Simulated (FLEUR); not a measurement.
# SnS (Fm-3m) in FLEUR: further runs

Aim: see how the results for SnS move with the level of theory and the settings. Levels: PW91, Wu-Cohen GGA. Tasks: single point.

Everything below comes from runs of FLEUR MaX-R8.1 (patched build s14). Logs are shortened: lines on timing, memory, paths and dates and some standing lists are left out, and cuts for length are marked.

## Step 1: Starting point

Symmetry: Fm-3m, No. 225, cubic system. Conventional cell: a = 5.800 Å, b = 5.800 Å, c = 5.800 Å, α = 90.00°, β = 90.00°, γ = 90.00°. Sn (site symmetry m-3m) is surrounded by 6 S at 2.90 Å. Around S (site symmetry m-3m) lie 6 Sn at 2.90 Å.

Measurements of this composition are mostly on another form, of space group No. 62.

## Step 2: Single point, PW91

Contents of inp.xml:

```xml
<?xml version="1.0" encoding="UTF-8" standalone="no"?>
<fleurInput fleurInputVersion="0.39">
   <comment>
      SnS                                                                                                 
   </comment>
   <calculationSetup>
      <cutoffs Kmax="5.0" Gmax="25.0" GmaxXC="25.0" numbands="0"/>
      <scfLoop itmax="60" minDistance="0.00001" maxIterBroyd="15" imix="Anderson" alpha="0.05" precondParam="0.0" spinf="2.0"/>
      <coreElectrons ctail="T" frcor="F" kcrel="0" coretail_lmax="0"/>
      <xcFunctional name="pw91" relativisticCorrections="F"/>
      <magnetism jspins="1"/>
      <soc l_soc="F" theta="0.0" phi="0.0" spav="F"/>
      <expertModes spex="0" secvar="F"/>
      <geometryOptimization l_f="F" forcealpha="1.0" forcemix="BFGS" epsdisp="0.00001" epsforce="0.00001"/>
      <ldaU l_linMix="F" mixParam="0.05" spinf="1.0"/>
   </calculationSetup>
   <cell>
      <bzIntegration valenceElectrons="28.0" mode="hist" fermiSmearingEnergy="0.00183747">
         <kPointListSelection listName="default-1"/>
         <!-- k-points included here -->
         <xi:include xmlns:xi="http://www.w3.org/2001/XInclude" href="kpts.xml"> </xi:include>
      </bzIntegration>
      <!-- symmetry operations included here -->
      <xi:include xmlns:xi="http://www.w3.org/2001/XInclude" href="sym.xml"> </xi:include>
      <bulkLattice scale="1.0">
         <bravaisMatrix>
            <row-1>    0.0000000000000000     5.4802057613399997     5.4802057613399997</row-1>
            <row-2>    5.4802057613399997     0.0000000000000000     5.4802057613399997</row-2>
            <row-3>    5.4802057613399997     5.4802057613399997     0.0000000000000000</row-3>
         </bravaisMatrix>
      </bulkLattice>
   </cell>
   <atomSpecies>
      <species name="Tin (Sn)" element="Sn" atomicNumber="50">
         <mtSphere radius="2.66" gridPoints="879" logIncrement="0.015"/>
         <atomicCutoffs lmax="13" lnonsphr="8"/>
         <electronConfig flipSpins="F">
            <coreConfig>(1s1/2) (2s1/2) (2p1/2) (2p3/2) (3s1/2) (3p1/2) (3p3/2) (3d3/2) (3d5/2)</coreConfig>
            <valenceConfig>(4s1/2) (4p1/2) (4p3/2) (5s1/2) (4d3/2) (4d5/2) (5p1/2) (5p3/2)</valenceConfig>
            <stateOccupation state="(5p1/2)" spinUp="0.333333" spinDown="0.333333"/>
            <stateOccupation state="(5p3/2)" spinUp="0.666667" spinDown="0.666667"/>
         </electronConfig>
         <energyParameters s="5" p="5" d="4" f="4"/>
         <lo type="SCLO" l="0" n="4" eDeriv="0"/>
         <lo type="SCLO" l="1" n="4" eDeriv="0"/>
         <lo type="SCLO" l="1" n="4" eDeriv="1"/>
         <lo type="SCLO" l="2" n="4" eDeriv="2"/>
         <lo type="SCLO" l="3" n="4" eDeriv="2"/>
      </species>
      <species name="Sulfur (S)" element="S" atomicNumber="16">
         <mtSphere radius="2.31" gridPoints="763" logIncrement="0.015"/>
         <atomicCutoffs lmax="12" lnonsphr="8"/>
         <electronConfig flipSpins="F">
            <coreConfig>(1s1/2) (2s1/2) (2p1/2) (2p3/2)</coreConfig>
            <valenceConfig>(3s1/2) (3p1/2) (3p3/2)</valenceConfig>
            <stateOccupation state="(3p1/2)" spinUp="0.666667" spinDown="0.666667"/>
            <stateOccupation state="(3p3/2)" spinUp="1.333333" spinDown="1.333333"/>
         </electronConfig>
         <energyParameters s="3" p="3" d="3" f="4"/>
         <lo type="SCLO" l="0" n="3" eDeriv="2"/>
         <lo type="SCLO" l="1" n="3" eDeriv="2"/>
         <lo type="SCLO" l="2" n="3" eDeriv="2"/>
         <lo type="SCLO" l="3" n="4" eDeriv="2"/>
      </species>
   </atomSpecies>
   <atomGroups>
      <atomGroup species="Tin (Sn)">
         <relPos label="                   1">1.000/2.000 1.000/2.000 1.000/2.000</relPos>
         <force calculate="T" relaxXYZ="TTT"/>
      </atomGroup>
      <atomGroup species="Sulfur (S)">
         <relPos label="                   2">.0000000000 .0000000000 .0000000000</relPos>
         <force calculate="T" relaxXYZ="TTT"/>
      </atomGroup>
   </atomGroups>
   <output dos="F" band="F" slice="F">
      <checks vchk="F" cdinf="F"/>
      <bandDOS minEnergy="-.5*Htr" maxEnergy="0.5*Htr" sigma="0.015" storeEVData="T"/>
      <vacuumDOS vacdos="F" integ="F" star="F" nstars="0" locx1="0.0" locy1="0.0" locx2="0.0" locy2="0.0" nstm="0" tworkf="0.0"/>
      <unfoldingBand unfoldBand="F" supercellX="1" supercellY="1" supercellZ="1"/>
      <plotting iplot="0" polar="F">
         <plot TwoD="T" vec1="  1.0  0.0  0.0" vec2="  0.0  1.0  0.0" vec3="  0.0  0.0  1.0" zero="  0.0  0.0  0.0" file="plot"/>
      </plotting>
      <chargeDensitySlicing numkpt="0" minEigenval="0.0" maxEigenval="0.0" nnne="0" pallst="F"/>
      <specialOutput eonly="F"/>
      <magneticCircularDichroism mcd="F" energyLo="-10.0" energyUp="0.0"/>
   </output>
  <!-- We include the file relax.xml here to enable relaxations (see documentation) -->
  <xi:include xmlns:xi="http://www.w3.org/2001/XInclude" href="relax.xml"> <xi:fallback/> </xi:include>
</fleurInput>
```

Contents of crystal.txt:

```
SnS
&input cartesian=F /
0.0000000000  2.9000000000  2.9000000000
2.9000000000  0.0000000000  2.9000000000
2.9000000000  2.9000000000  0.0000000000
1.8897261246
1.0 1.0 1.0

2
50 0.5000000000  0.5000000000  0.5000000000
16 0.0000000000  0.0000000000  0.0000000000

&kpt div1=8 div2=8 div3=8 gamma=T /
```

Potentials or basis: all-electron, FLAPW.

On the command line:

```console
inpgen -f crystal.txt -profile precise
# inp.xml edited to the form shown
fleur
```

The program printed:

```text
Welcome to FLEUR        (www.flapw.de)
      MaX-Release 8.1          (www.max-centre.eu)

 ========== k-point set info ==========
 Selected k-point list: default-1
 k-point list type: mesh
 8 x 8 x 8
 Number of k points: 29

 ------------Calculation Setup---------------------------
 Number of OMP-threads    :            1
 Number of basis functions:          795
 Approximate size of matrices (H+S) per k-point:         0.009 GB
 --------------------------------------------------------
 Iteration:     1   Distance:       6.55926762 me/bohr^3
 Iteration:     2   Distance:       5.75739561 me/bohr^3
 Iteration:     3   Distance:       2.42910347 me/bohr^3
 Iteration:     4   Distance:       1.48858241 me/bohr^3
 Iteration:     5   Distance:       0.51595549 me/bohr^3
 Iteration:     6   Distance:       0.18643326 me/bohr^3
 Iteration:     7   Distance:       0.14808486 me/bohr^3
 Iteration:     8   Distance:       0.01848876 me/bohr^3
 Iteration:     9   Distance:       0.01255125 me/bohr^3
 Iteration:    10   Distance:       0.00212372 me/bohr^3
 Iteration:    11   Distance:       0.00026687 me/bohr^3
 Iteration:    12   Distance:       0.00022640 me/bohr^3
 Iteration:    13   Distance:       0.00002232 me/bohr^3
 Iteration:    14   Distance:       0.00001121 me/bohr^3
 Iteration:    15   Distance:       0.00000585 me/bohr^3

 ********************************************************************
 Run finished successfully
 Stop message:
   all done
 ********************************************************************
```

out.xml (last iteration):

```text
<iteration numberForCurrentRun="   15" overallNumber="   15">
         <energyParameters units="Htr">
            <atomicEP atomType="1" spin="1" branch="5s" branchLowest="-4.45" branchHighest="0.70" value="0.0457067390"/>
            <atomicEP atomType="1" spin="1" branch="5p" branchLowest="-2.82" branchHighest="1.31" value="0.2726745269"/>
            <atomicEP atomType="1" spin="1" branch="4d" branchLowest="-16.91" branchHighest="-0.45" value="-0.4634623960"/>
            <atomicEP atomType="1" spin="1" branch="4f" branchLowest="-9.99" branchHighest="1.84" value="0.6315386531"/>
            <loAtomicEP atomType="1" spin="1" branch="4s" branchLowest="-30.57" branchHighest="-4.45" value="-4.4466457749"/>
            <loAtomicEP atomType="1" spin="1" branch="4p" branchLowest="-25.19" branchHighest="-2.82" value="-2.8216553848"/>
            <loAtomicEP atomType="1" spin="1" branch="4p" branchLowest="-25.19" branchHighest="-2.82" value="-2.8216553848"/>
            <loAtomicEP atomType="1" spin="1" branch="4d" branchLowest="-16.91" branchHighest="-0.45" value="-0.4787547362"/>
            <loAtomicEP atomType="1" spin="1" branch="4f" branchLowest="-9.99" branchHighest="1.84" value="0.6315355816"/>
            <atomicEP atomType="2" spin="1" branch="3s" branchLowest="-7.25" branchHighest="0.31" value="-0.1570318226"/>
            <atomicEP atomType="2" spin="1" branch="3p" branchLowest="-5.22" branchHighest="0.85" value="0.1774464819"/>
            <atomicEP atomType="2" spin="1" branch="3d" branchLowest="-9.99" branchHighest="1.56" value="0.4762625281"/>
            <atomicEP atomType="2" spin="1" branch="4f" branchLowest="-9.99" branchHighest="3.57" value="0.6539808511"/>
            <loAtomicEP atomType="2" spin="1" branch="3s" branchLowest="-7.25" branchHighest="0.31" value="-0.1570318226"/>
            <loAtomicEP atomType="2" spin="1" branch="3p" branchLowest="-5.22" branchHighest="0.85" value="0.1767188993"/>
            <loAtomicEP atomType="2" spin="1" branch="3d" branchLowest="-9.99" branchHighest="1.56" value="0.4762558323"/>
            <loAtomicEP atomType="2" spin="1" branch="4f" branchLowest="-9.99" branchHighest="3.57" value="0.6539795833"/>
         </energyParameters>
         <eigenvalues>
            <eigenvaluesAt spin="1" ikpt="1" k_x="0.00000000" k_y="0.00000000" k_z="0.00000000">
                      -4.4466447978       -2.8215772800       -2.8215772800       -2.8215772800       -0.4786169465
                      -0.4786169465       -0.4786169465       -0.4783412961       -0.4783412961       -0.1968841579
                       0.1393512373        0.2227427991        0.2227427991        0.2227427991        0.4941590006
                       0.4941590006        0.4941590006        0.5374522466        0.5374522466        0.5374522466
[... 36 lines left out ...]
            <state n="1" l="0" j="0.5" energy="-1065.2315067288" weight="1.0000000000"/>
            <state n="2" l="0" j="0.5" energy="-160.3715611508" weight="1.0000000000"/>
            <state n="2" l="1" j="0.5" energy="-149.7813958567" weight="1.0000000000"/>
            <state n="2" l="1" j="1.5" energy="-141.3015749748" weight="2.0000000000"/>
            <state n="3" l="0" j="0.5" energy="-30.5676348933" weight="1.0000000000"/>
            <state n="3" l="1" j="0.5" energy="-26.2647971731" weight="1.0000000000"/>
            <state n="3" l="1" j="1.5" energy="-24.7163910880" weight="2.0000000000"/>
            <state n="3" l="2" j="1.5" energy="-17.1083149921" weight="2.0000000000"/>
            <state n="3" l="2" j="2.5" energy="-16.7886745744" weight="3.0000000000"/>
         </coreStates>
         <coreStates atomType="     2" atomicNumber=" 16" spin="1" kinEnergy="    387.6890506345" eigValSum="   -221.6286949902" lostElectrons=" 0.000034">
            <state n="1" l="0" j="0.5" energy="-87.9031306172" weight="1.0000000000"/>
            <state n="2" l="0" j="0.5" energy="-7.2463560132" weight="1.0000000000"/>
            <state n="2" l="1" j="0.5" energy="-5.2525912051" weight="1.0000000000"/>
            <state n="2" l="1" j="1.5" energy="-5.2061348298" weight="2.0000000000"/>
         </coreStates>
         <allElectronCharges>
            <spinDependentCharge spin="1" total="66.0000000" interstitial="3.1412593" mtSpheres="62.8587407"/>
            <totalCharge value="65.9999999971"/>
         </allElectronCharges>
         <totalEnergy                                    value="    -6579.3875778713" units="Htr">
            <sumOfEigenvalues                            value="    -3948.8500707877">
               <coreElectrons value="-3919.2996582612"/>
               <valenceElectrons value="-29.5504125265"/>
            </sumOfEigenvalues>
            <densityCoulombPotentialIntegral value="-10606.1195189305"/>
            <densityEffectivePotentialIntegral value="-10856.2789899835"/>
            <chargeDenXCDenIntegral value="-192.0786963557"/>
            <FockExchangeEnergyValence value="0.0000000000"/>
            <FockExchangeEnergyCore value="0.0000000000"/>
            <atomTypeDependentContributions atomType="1">
               <electronNucleiInteractionDifferentMTs value="7486.3033078258"/>
               <MadelungTerm value="-25.1211994359"/>
            </atomTypeDependentContributions>
            <atomTypeDependentContributions atomType="2">
               <electronNucleiInteractionDifferentMTs value="473.3745223927"/>
               <MadelungTerm value="-6.8790115918"/>
            </atomTypeDependentContributions>
            <tkbTimesEntropy value="0.0000019867"/>
            <freeEnergy value="-6579.3875798580"/>
            <extrapolationTo0K value="-6579.3875788647"/>
         </totalEnergy>
         <densityConvergence units="me/bohr^3">
            <chargeDensity spin="1" distance="0.0000058506"/>
         </densityConvergence>
      </iteration>
```

It took 60 s on 1 thread of AMD EPYC 9B45 (Zen 5), shared host; peak memory 0.13 GiB.

Results:

- Free energy: -179034.2567 eV
- Band gap on the k mesh: 0.61 eV, direct
- Valence electrons inside the program's atomic spheres: Sn 20.08; S 4.78 (radii Sn 2.66, S 2.31 bohr)

Levels at points of the mesh, in eV from the valence-band top:
```tsv
k point	band 11	band 12	band 13	band 14	band 15	band 16	band 17	band 18
(0.00, 0.00, 0.00)	-4.87	-2.60	-2.60	-2.60	4.78	4.78	4.78	5.96
(0.00, 0.00, 0.50)	-8.29	-2.38	-2.38	0.00	0.61	1.43	1.43	8.35
(0.00, 0.50, 0.50)	-5.90	-5.85	-3.98	-3.98	3.04	5.42	5.42	5.50
```

Core levels (eV from the Fermi level):
```csv
atom,levels
1 Sn,"1s1/2 -28995.4, 2s1/2 -4372.9, 2p1/2 -4084.7, 2p3/2 -3853.9, 3s1/2 -840.7, 3p1/2 -723.6, 3p3/2 -681.5, 3d3/2 -474.5, 3d5/2 -465.8"
2 S,"1s1/2 -2400.9, 2s1/2 -206.1, 2p1/2 -151.9, 2p3/2 -150.6"
```

Caveat: spin-orbit coupling is left out, which moves the levels of the heavy elements.

## Step 3: Single point, Wu-Cohen GGA (atoms moved at random, drawn with an rms of 0.1 Å)

inp.xml: that of step 2 with these lines changed.

```diff
@@ -9,3 +9,3 @@
       <coreElectrons ctail="T" frcor="F" kcrel="0" coretail_lmax="0"/>
-      <xcFunctional name="pw91" relativisticCorrections="F"/>
+      <xcFunctional name="wc" relativisticCorrections="F"/>
       <magnetism jspins="1"/>
@@ -17,3 +17,3 @@
    <cell>
-      <bzIntegration valenceElectrons="28.0" mode="hist" fermiSmearingEnergy="0.00183747">
+      <bzIntegration valenceElectrons="28.0" mode="hist" fermiSmearingEnergy="0.00734986">
          <kPointListSelection listName="default-1"/>
@@ -50,4 +50,4 @@
       <species name="Sulfur (S)" element="S" atomicNumber="16">
-         <mtSphere radius="2.31" gridPoints="763" logIncrement="0.015"/>
-         <atomicCutoffs lmax="12" lnonsphr="8"/>
+         <mtSphere radius="2.23" gridPoints="737" logIncrement="0.016"/>
+         <atomicCutoffs lmax="11" lnonsphr="8"/>
          <electronConfig flipSpins="F">
@@ -67,3 +67,3 @@
       <atomGroup species="Tin (Sn)">
-         <relPos label="                   1">1.000/2.000 1.000/2.000 1.000/2.000</relPos>
+         <relPos label="                   1">-.4935320000 .4896440000 -.4904830000</relPos>
          <force calculate="T" relaxXYZ="TTT"/>
@@ -71,3 +71,3 @@
       <atomGroup species="Sulfur (S)">
-         <relPos label="                   2">.0000000000 .0000000000 .0000000000</relPos>
+         <relPos label="                   2">.0400320000 -.0108060000 -.0164470000</relPos>
          <force calculate="T" relaxXYZ="TTT"/>
```

Contents of crystal.txt:

```
SnS
&input cartesian=F /
0.0000000000  2.9000000000  2.9000000000
2.9000000000  0.0000000000  2.9000000000
2.9000000000  2.9000000000  0.0000000000
1.8897261246
1.0 1.0 1.0

2
50 0.5064680000  0.4896440000  0.5095170000
16 0.0400320000  -0.0108060000  -0.0164470000

&kpt div1=5 div2=5 div3=5 gamma=T /
```

Potentials or basis: all-electron, FLAPW.

On the command line:

```console
inpgen -f crystal.txt -profile precise
# inp.xml edited to the form shown
fleur
```

It took 4.4 min on 1 thread of AMD EPYC 9B45 (Zen 5), shared host; peak memory 0.44 GiB.

The run converged. Its results:

- Free energy: -178978.2638 eV
- Band gap on the k mesh: 1.14 eV, indirect (least direct gap 1.15 eV)
- Valence electrons inside the program's atomic spheres: Sn 20.09; S 4.52 (radii Sn 2.66, S 2.23 bohr)

Levels at points of the mesh, in eV from the valence-band top:
| k point | band 11 | band 12 | band 13 | band 14 | band 15 | band 16 | band 17 | band 18 |
| --- | --- | --- | --- | --- | --- | --- | --- | --- |
| (0.00, 0.00, 0.00) | -4.62 | -2.38 | -2.34 | -2.32 | 4.82 | 4.87 | 5.02 | 6.13 |

Core levels (eV from the Fermi level):
| atom | levels |
| --- | --- |
| 1 Sn | 1s1/2 -28987.9, 2s1/2 -4371.6, 2p1/2 -4084.0, 2p3/2 -3853.3, 3s1/2 -840.3, 3p1/2 -723.4, 3p3/2 -681.3, 3d3/2 -474.3, 3d5/2 -465.7 |
| 2 S | 1s1/2 -2398.8, 2s1/2 -205.9, 2p1/2 -151.9, 2p3/2 -150.6 |

Caveat: spin-orbit coupling is left out, which moves the levels of the heavy elements; an odd mesh through Γ misses points on the zone boundary, where band edges often lie.
